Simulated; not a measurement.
## SrHg under pressure: fit and missing row

SrHg, Pm-3m, a = 4.016 Å. The structure is a Materials Project entry; whether it is the stable form wasn't checked. The program: PBE, PAW, 420 eV, Γ-centred 10×10×10 mesh on 2 atoms, Gaussian smearing 0.10 eV; no spin polarisation. Cell and atoms are relaxed at each pressure, and no other structure is tried, so the rows at high pressure may lie past a change of phase.

```tsv
V (Å³/atom)	P (GPa)
?	60.00
21.466	30.06
24.442	14.98
26.816	7.98
29.661	3.02
32.389	0.02
37.702	-2.97
```

**Question.** Take V0 = 32.389 Å³/atom, count pressures from its P0 = 0.02 GPa, fit the third-order Birch–Murnaghan form to the other rows, and predict the missing volume.

**Answer.** With the Eulerian strain f = ½[(V0/V)^(2/3) − 1] and y = (P − P0)/[3f(1 + 2f)^(5/2)], the form is the line y = B0 + 1.5 B0 (B0′ − 4) f. Rows (f, y): 0.15776, 32.0; 0.10322, 30.2; 0.06707, 28.9; 0.03021, 28.6; -0.04815, 26.7. Means f = 0.06202, y = 29.280; Σ(Δf)² = 0.02404, ΣΔfΔy = 0.6023; the slope is their ratio. y = 27.73 + 25.05 f GPa, so B0 = 27.7 GPa and B0′ = 4 + 2 × (25.05)/(3 × 27.73) = 4.60. P = 60.00 GPa is met at f = 0.23090 (y = 33.51), so V = V0 (1 + 2f)^(−3/2) = 18.326 Å³/atom. The run gave 18.361 Å³/atom, so the fit is 0.035 Å³/atom too low, within the rms miss on the fitted rows (0.040 Å³/atom). The form still works here, 91 % of the fitted range beyond its end.

The mesh isn't the same in all rows (10×10×10, 12×12×12). Spin–orbit coupling is left out, which can shift energies with elements as heavy as these.

Run times: 7 of the runs behind this (inputs of 2 atoms) took 18 to 24 s of wall time each (median 22 s), on one thread (processor not recorded). Of these: PBE cell relaxation, 19 s. The program was a development build.
